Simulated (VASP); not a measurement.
## NiS2 (Vaesite) under changes of volume

One of the cells (13.645 Å³/atom); the others are scaled copies at fixed shape and fractional positions:

```xyz
12
Lattice="5.4708 0.0000 0.0000 0.0000 5.4708 0.0000 0.0000 0.0000 5.4708" Properties=species:S:1:pos:R:3 pbc="T T T"
Ni    0.0000    2.7354    2.7354
Ni    2.7354    2.7354    0.0000
Ni    2.7354    0.0000    2.7354
Ni    0.0000    0.0000    0.0000
S     2.1368    0.5986    4.8721
S     0.5986    4.8721    2.1368
S     4.8721    2.1368    0.5986
S     3.3340    3.3340    3.3340
S     3.3340    4.8721    0.5986
S     4.8721    0.5986    3.3340
S     0.5986    3.3340    4.8721
S     2.1368    2.1368    2.1368
```

```yaml
Program: VASP 6.6.1
Functional: LDA
Potentials_or_basis: VASP PAW LDA potentials, release 64 (Ni, S)
Cutoff: 520 eV
k_mesh: 4 × 4 × 4
Occupations: gaussian, width 0.02 eV
Spin: collinear spin, ferromagnetic start
Starting_moments: "[1.0, 1.0, 1.0, 1.0, 0.0, 0.0, 0.0, 0.0, 0.0, 0.0, 0.0, 0.0] μB"
```

| volume (Å³/atom) | energy over the lowest point (meV/atom) | pressure (GPa) | moment (μB per cell) | largest force (eV/Å) |
| --- | --- | --- | --- | --- |
| 13.099 | 10.59 | 6.4 | 0.75 | 0.178 |
| 13.372 | 2.51 | 3.0 | 0.80 | 0.088 |
| 13.645 | 0.00 | 0.0 | 0.52 | 0.029 |
| 13.917 | ? | ? | ? | ? |
| 14.190 | 8.86 | -5.2 | 0.38 | 0.104 |

**Question.** What does the run at 13.917 Å³/atom give?

**Answer.** Energy over the lowest point 2.23 meV/atom; pressure -2.8 GPa; moment 0.41 μB per cell; largest force 0.032 eV/Å.

Worked out: A Birch-Murnaghan fit of order 2 (a polynomial in V^(-2/3)) to the other rows has its minimum at 13.65 Å³/atom with B0 = V·E''(V) = 143 GPa at fixed shape and positions, which overstates the stiffness. It gives 2.20 meV/atom at 13.917 Å³/atom, against the run's 2.23, and -dE/dV = -2.7 GPa, against -2.8. The moment follows no smooth curve through the other rows.

Energies are extrapolated to zero smearing.

Timing: 5 timed runs behind this (LDA equation of state; inputs of 12 atoms) took 28 to 52 s of wall time each (median 34 s), on 4 MPI ranks of Intel Xeon 6975P-C (Granite Rapids). Launch command: `mpirun -np 4 vasp_std > vasp.out`. The hosts were shared with other jobs.
